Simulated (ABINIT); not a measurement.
FeSi2 (Linzhiite), 3 atoms in the cell. It takes space group P4/mmm (No. 123, tetragonal). The conventional cell has a = 2.684 Å, b = 2.684 Å, c = 5.128 Å, α = 90.00°, β = 90.00°, γ = 90.00°. Fe (site symmetry 4/mmm) is surrounded by 8 Si at 2.35 Å and 4 Fe at 2.68 Å. Si (site symmetry 4mm) is surrounded by 4 Fe at 2.35 Å and 5 Si at 2.36 to 2.68 Å. 

- Program: ABINIT 10.8.3 (patched build)
- Task: single point
- Functional: PBEsol
- Potentials or basis: JTH PAW PBE v2.0
- Cutoff: 707 eV
- k mesh: 10 × 10 × 5
- Occupations: fermi-dirac, width 0.05 eV
- Spin: collinear spin, ferromagnetic start
- Starting moments: [5.0, 0.0, 0.0] μB
- Fine-grid cutoff: 1306.15 eV

Potentials or basis: JTH PAW PBE v2.0.

Command:

```console
$ abinit run.abi > log 2>&1
```

Hardware: 1 thread of Arm Neoverse V2, on a shared host.

Problem. How long does it take, and how much memory?

Solution. Wall time 5.9 min on 1 thread of Arm Neoverse V2 (shared host), peak memory 0.2 GiB. Counts: scf iterations 42, mpi ranks 1, k points 63, bands 17, plane waves 1604.
